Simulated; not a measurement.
**FeSi$_{2}$: levels along high-symmetry lines**

```yaml
crystal:
  lattice:
    - [2.68400, 0.00000, 0.00000]
    - [0.00000, 2.68400, 0.00000]
    - [0.00000, 0.00000, 5.12800]
  atoms:
    - { symbol: Fe, position: [0.00000, 0.00000, 0.00000] }
    - { symbol: Si, position: [0.50000, 0.50000, 0.27000] }
    - { symbol: Si, position: [0.50000, 0.50000, 0.73000] }
```

Atoms are numbered in the order listed.

The cell is COD entry 9016134, as deposited and not checked against the literature; nothing was relaxed. It differs from other determinations.

All numbers below come from DFT, PBE, all-electron LAPW, scalar-relativistic.

Sampling and basis: a Γ-centred 14×14×7 k mesh, Fermi–Dirac smearing of 0.08 eV, basis error target 0.5 meV/atom, spin-polarised from start moments Fe1 3 μB (the moments died away, and the run ended non-magnetic).

Points in fractions of the reciprocal vectors of this cell: Γ (0, 0, 0), X (0, 0.5, 0), M (0.5, 0.5, 0), Z (0, 0, 0.5), R (0, 0.5, 0.5), A (0.5, 0.5, 0.5). The path joins them by straight lines in the order Γ–X–M–Γ–Z–R–A–Z–X; legs that retrace an earlier one aren't tabulated. Energies are in eV from the Fermi level.

Q: Metal or insulator at this level of theory?

A: No gap opens: metallic or semimetallic.

Q: Tabulate bands 18 to 23, counted from the lowest band of the run, along the path.

A: 
```csv
k (1/Å),point,band 18,band 19,band 20,band 21,band 22,band 23
0.00,Γ,-1.53,-1.53,-0.68,4.54,4.54,6.42
0.29,,-1.69,-1.48,-0.95,2.25,4.98,6.11
0.59,,-2.03,-1.50,-1.33,0.34,3.73,5.49
0.88,,-2.55,-1.96,-1.18,0.07,2.03,3.16
1.17,X,-3.18,-2.13,-1.12,0.13,1.42,2.32
1.46,,-2.90,-2.00,-0.80,0.12,1.43,2.40
1.76,,-2.19,-1.85,0.04,0.09,1.36,2.60
2.05,,-2.46,-1.79,0.00,0.88,1.53,2.32
2.34,M,-3.24,-2.24,0.19,0.38,2.62,3.00
2.75,,-3.03,-1.64,-0.16,0.50,1.78,2.14
3.17,,-2.98,-1.62,-0.80,0.17,2.00,4.37
3.58,,-1.76,-1.40,-1.23,2.15,3.12,5.87
4.00,Γ,-1.53,-1.53,-0.68,4.54,4.54,6.42
4.15,,-1.54,-1.54,-0.68,4.64,4.64,5.43
4.30,,-1.56,-1.56,-0.68,4.00,4.92,4.92
4.46,,-1.57,-1.57,-0.68,2.88,5.34,5.34
4.61,Z,-1.58,-1.58,-0.68,2.46,5.64,5.64
4.90,,-1.52,-1.39,-0.95,2.47,3.65,3.68
5.19,,-1.96,-1.49,-1.36,1.34,2.32,2.48
5.49,,-2.75,-1.95,-1.20,0.57,2.38,3.13
5.78,R,-2.45,-2.13,-1.13,0.60,2.26,4.86
6.07,,-2.38,-2.27,-1.25,0.58,2.77,4.78
6.36,,-2.86,-1.84,-1.31,0.50,2.81,4.00
6.66,,-3.23,-1.55,-0.74,0.30,0.88,3.19
6.95,A,-3.36,-1.80,0.19,0.42,0.42,1.21
7.36,,-2.95,-1.47,-0.90,0.44,0.73,3.22
7.78,,-2.85,-1.90,-0.33,1.52,1.66,3.07
8.19,,-2.21,-1.26,-0.71,2.52,3.41,3.62
8.61,Z,-1.58,-1.58,-0.68,2.46,5.64,5.64
8.94,,-1.51,-1.44,-0.95,2.79,3.28,4.31
9.27,,-2.01,-1.50,-1.34,0.76,2.65,4.70
9.60,,-2.50,-1.96,-1.18,0.19,1.83,3.55
9.93,X,-3.18,-2.13,-1.12,0.13,1.42,2.32
```

Cost: the run behind this (3 atoms in its input) took 3.7 min of wall time on one thread (processor not recorded). The program was a development build.
